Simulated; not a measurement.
# SCF questions for CaB₆

We look at CaB₆: the coordinates of a database entry, unrelaxed (space group Pm-3m), with 7 atoms per cell. Forces or pressure are large there, so the entry is far from the computed equilibrium and may be faulty or of a sample under other conditions. Source: COD entry 1011310; it may be a high-temperature, high-pressure or metastable form.

```yaml
crystal:
  lattice:
    - [4.14500, 0.00000, 0.00000]
    - [0.00000, 4.14500, 0.00000]
    - [0.00000, 0.00000, 4.14500]
  atoms:
    - { symbol: Ca, position: [0.50000, 0.50000, 0.50000] }
    - { symbol: B, position: [0.00000, 0.00000, 0.29300] }
    - { symbol: B, position: [0.00000, 0.00000, 0.70700] }
    - { symbol: B, position: [0.29300, 0.00000, 0.00000] }
    - { symbol: B, position: [0.70700, 0.00000, 0.00000] }
    - { symbol: B, position: [0.00000, 0.29300, 0.00000] }
    - { symbol: B, position: [0.00000, 0.70700, 0.00000] }
```

Atoms are numbered from 1 in the order listed.

Method: DFT, PBE, PAW, plane waves, scalar-relativistic.

```yaml
plane_wave_cutoff: 420 eV
k_point_mesh: 6×6×6 (Γ-centred)
occupations: Fermi–Dirac smearing, 0.05 eV
valence_electrons: 28
spin: off
```

The starting density is a sum of atomic densities corrected by a trained network, so it is already close to self-consistency.

Gaps of semilocal functionals run low against measured ones.

Default run: converged in 6 iterations, with a gap of 0.20 eV on the k-mesh. The search for lower states is off, and runs that name a mixer don't switch to direct minimisation.

Outcome with linear mixing, β 0.7, Kerker (limit 50 iterations)?

Converged in 10 iterations: the same free energy.

Outcome with fixed occupations (limit 50 iterations)?

Converged in 6 iterations: free energy shifted by +0.1 meV/atom, zero-width estimate unchanged, forces change by up to 0.010 eV/Å.

Change to 2 bands beyond the filled ones (limit 50 iterations). Does it converge, and to what?

Converged in 6 iterations: the same free energy.

Outcome with linear mixing, β 0.4, Kerker (limit 50 iterations)?

Converged in 19 iterations: the same free energy.

What happens with Broyden, β 0.7, preconditioner LDOS (limit 50 iterations)?

Converged in 5 iterations: the same free energy.

Rank these settings by the iterations they needed, fewest first.
A. linear mixing, β 0.4, Kerker
B. 1 band beyond the filled ones
C. linear mixing, β 0.7, Kerker
D. Broyden, β 0.7, preconditioner LDOS

D (5), B (6), C (10), A (19).

Time and hardware: 7 timed runs behind this (inputs of 7 atoms) took 0.78 to 1.3 s of wall time each (median 0.94 s), on 2 threads of Arm Neoverse V2. Launch command: `dft run input.yaml --threads 2 --pin off --max-ram 5120MiB --backend cpu --events-out ev --progress --plain --runs-dir out`. The hosts were shared, so the times are rough. The program was a development build.
